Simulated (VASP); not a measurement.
The system is SrMg2.

```
Sr Mg
1.0
     3.71634    0.00000    0.00000
    -1.85817    3.21844    0.00000
     0.00000    0.00000   16.86461
Sr Mg
2 4
Direct
  0.66667 0.33333 0.75000
  0.33333 0.66667 0.25000
  0.33333 0.66667 0.57364
  0.33333 0.66667 0.92636
  0.66667 0.33333 0.07364
  0.66667 0.33333 0.42636
```

The cell comes from a database or a generator and needn't be the stable form of this composition.

- Program: VASP 6.6.1
- Task: relaxation of cell and atoms
- Functional: AM05
- Potentials or basis: VASP PAW PBE potentials, release 64 (Sr_sv, Mg)
- Cutoff: 600 eV
- k mesh: 8 × 8 × 2
- Occupations: fermi-dirac, width 0.05 eV
- Spin: no spin polarisation

At the start: pressure -0.9 GPa; volume 33.62 Å³/atom.

Task: Where does the relaxation end?

Result: Over 6 steps the energy falls by 5.3 meV/atom and the volume is 31.85 Å³/atom (-5.3 %); space group P6_3/mmc (No. 194, to 0.05 Å).

Step by step:
| step | energy change (eV) | largest force (eV/Å) | pressure (GPa) | volume (Å³) |
| --- | --- | --- | --- | --- |
| 1 | 0.0000 | 0.0426 | -0.88 | 201.71 |
| 2 | -0.0223 | 0.0322 | -0.42 | 196.36 |
| 3 | -0.0284 | 0.0227 | -0.01 | 192.17 |
| 4 | -0.0284 | 0.0222 | 0.01 | 191.95 |
| 5 | -0.0302 | 0.0150 | 0.01 | 191.67 |
| 6 | -0.0317 | 0.0021 | 0.01 | 191.11 |

Final structure:
```
Sr Mg
1.0
     3.62898    0.00000    0.00000
    -1.81449    3.14279    0.00000
     0.00000    0.00000   16.75646
Sr Mg
2 4
Direct
  0.66667 0.33333 0.75000
  0.33333 0.66667 0.25000
  0.33333 0.66667 0.57317
  0.33333 0.66667 0.92683
  0.66667 0.33333 0.07317
  0.66667 0.33333 0.42683
```

Caveat: the PAW data sets were made with another functional, which shifts forces and pressure a little.

Cost: the AM05 cell relaxation behind this (6 atoms in its input) took 6 min of wall time on one MPI rank of Intel Xeon 6975P-C (Granite Rapids). Command: `mpirun -np 1 vasp_std > vasp.out`. The host was shared with other jobs, which can slow a run.
